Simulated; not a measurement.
InTe (Fm-3m): what a change of settings does

```
In Te
1.0
     0.00000    3.04245    3.04245
     3.04245    0.00000    3.04245
     3.04245    3.04245    0.00000
In Te
1 1
Direct
  0.00000 0.00000 0.00000
  0.50000 0.50000 0.50000
```

The cell was relaxed at 2 GPa.

Unless marked otherwise, the numbers come from PBEsol, PAW on the program's default frozen-core files (fitted under PBE), scalar-relativistic. k mesh 14×14×14, strains of ±0.005, Fermi-Dirac smearing of 0.100 eV, cutoff 420 eV. The cell was relaxed by PAW under this functional.

With these settings the run gives C11 = 103.2, C44 = 9.7 GPa and B_V = 57.4 GPa (relaxed ions).

Q: The run is repeated in the same cell with hamiltonian.pseudopotentials from {'kind': 'paw'} to {'kind': 'paw', 'source': 'dft'}. What moves, and by how much?

A: C11: +0.06 %; C44: -0.16 %; B_V: +0.08 %. The cutoff follows the change, from 420 to 710 eV.

Keep in mind: frozen-core PAW files fitted under PBE, their cores solved anew for the functional of the run; responses of metals move with mesh and smearing.

Timing: of two timed runs behind this (inputs of 2 atoms), the shorter needed 52 s of wall time and the longer 2.3 min, on one thread of Intel Xeon Platinum 8488C (Sapphire Rapids). Of these: PBEsol elastic-constant run, 52 s. The hosts were shared with other jobs. The program was a development build.
